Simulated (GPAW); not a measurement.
The system is AgO.

```
CELL_PARAMETERS angstrom
0.00000 2.30755 2.30755
2.30755 0.00000 2.30755
2.30755 2.30755 0.00000
ATOMIC_POSITIONS crystal
Ag 0.00000 0.00000 0.00000
O 0.75000 0.75000 0.75000
```

The cell isn't the ideal one: volume scaled by 0.88.

- Program: GPAW 26.7.0
- Task: relaxation of cell and atoms
- Functional: BLYP
- Dispersion: D4
- Potentials or basis: PAW data sets generated in the run's folder for this functional
- Cutoff: 800 eV
- Basis: pw
- k mesh: 10 × 10 × 10
- Occupations: gaussian, width 0.01 eV
- Spin: no spin polarisation

At the start: pressure 43.4 GPa; volume 12.29 Å³/atom.

**Question.** How do energy, volume and symmetry change on relaxing?

**Answer.** Over 5 steps the energy falls by 375.4 meV/atom and the volume is 15.79 Å³/atom (+28.5 %); space group F-43m (No. 216, to 0.05 Å).

Step by step:
| step | energy change (eV) | largest force (eV/Å) | pressure (GPa) | volume (Å³) |
| --- | --- | --- | --- | --- |
| 1 | 0.0000 | 0.0000 | 43.37 | 24.57 |
| 2 | -0.3901 | 0.0000 | 26.21 | 26.39 |
| 3 | -0.7271 | 0.0000 | 5.09 | 30.10 |
| 4 | -0.7494 | 0.0000 | 1.04 | 31.26 |
| 5 | -0.7507 | 0.0000 | 0.07 | 31.57 |

Final structure:
```xyz
2
Lattice="0.0000 2.5085 2.5085 2.5085 0.0000 2.5085 2.5085 2.5085 0.0000" Properties=species:S:1:pos:R:3 pbc="T T T"
Ag    0.0000    0.0000    0.0000
O     3.7628    3.7628    3.7628
```

Caveat: the real-space grid changes only in steps as the cell moves; the volume moved by over 15 % at a fixed basis, so the end points are rough; an odd number of electrons without spin polarisation forces a metal; a magnetic or distorted state may lie lower; pairwise dispersion overbinds metals, which lowers pressure and volume.

Time and hardware: the BLYP+D4 cell relaxation behind this (2 atoms in its input) took 2.3 min (wall time) on one thread of Intel Xeon 6975P-C (Granite Rapids). The host was shared, so the time is rough.
